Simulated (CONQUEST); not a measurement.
The system is MnAu.

```
CELL_PARAMETERS angstrom
3.18872 0.00000 0.00000
0.00000 3.18872 0.00000
0.00000 0.00000 3.30986
ATOMIC_POSITIONS crystal
Au 0.00000 0.00000 0.00000
Mn 0.50000 0.50000 0.50000
```

The cell comes from a database or a generator and needn't be the stable form of this composition.

```yaml
Program: CONQUEST 1.3
Task: single point
Functional: PBE
Potentials_or_basis: PseudoDojo NC PBE, DZP, grid cutoff 150 Ha
k_mesh: 8 × 8 × 8
Occupations: fermi-dirac, width 0.05 eV
Spin: collinear spin, ferromagnetic start
Starting_moments: "[0.0, 4.0] μB"
```

On this cell: pressure 0.2 GPa; largest force under 0.003 eV/Å; net moment 4.17 μB per cell; site moments Au -0.14; Mn +4.31 μB; band gap on the k mesh none (metal or under the smearing width).

The same run follows on a disturbed copy (atoms moved at random, drawn with an rms of 0.05 Å):

```
Au Mn
1.0
     3.18872    0.00000    0.00000
     0.00000    3.18872    0.00000
     0.00000    0.00000    3.30986
Au Mn
1 1
Direct
  0.99356 0.98159 0.98998
  0.50159 0.49892 0.49657
```

Q: What does the disturbed cell give?

A: The energy (extrapolated to zero smearing) moves by +4.4 meV/atom; pressure 0.4 GPa; largest force 0.278 eV/Å; net moment 4.17 μB per cell; site moments Au -0.14; Mn +4.31 μB; band gap on the k mesh none (metal or under the smearing width).

Forces in eV/Å, atoms in the order of the input:
```
Au   0.107  0.229  0.108
Mn  -0.110 -0.231 -0.110
```

Stress tensor (GPa, compression positive):
```
0.58 0.09 0.07
0.09 0.47 0.09
0.07 0.09 0.10
```

Caveats: moments can come out somewhat high in this basis; the basis of atomic orbitals isn't converged, which shifts pressures, moduli and gaps.

Time and hardware: of two timed runs behind this (PBE single point), the shorter took 4.6 min of wall time and the longer 5.1 min, on one thread of Intel Xeon at 2.8 GHz (Skylake/Cascade Lake). Launch command: `OMP_NUM_THREADS=1 Conquest`. The hosts were shared with other jobs, which can slow a run.
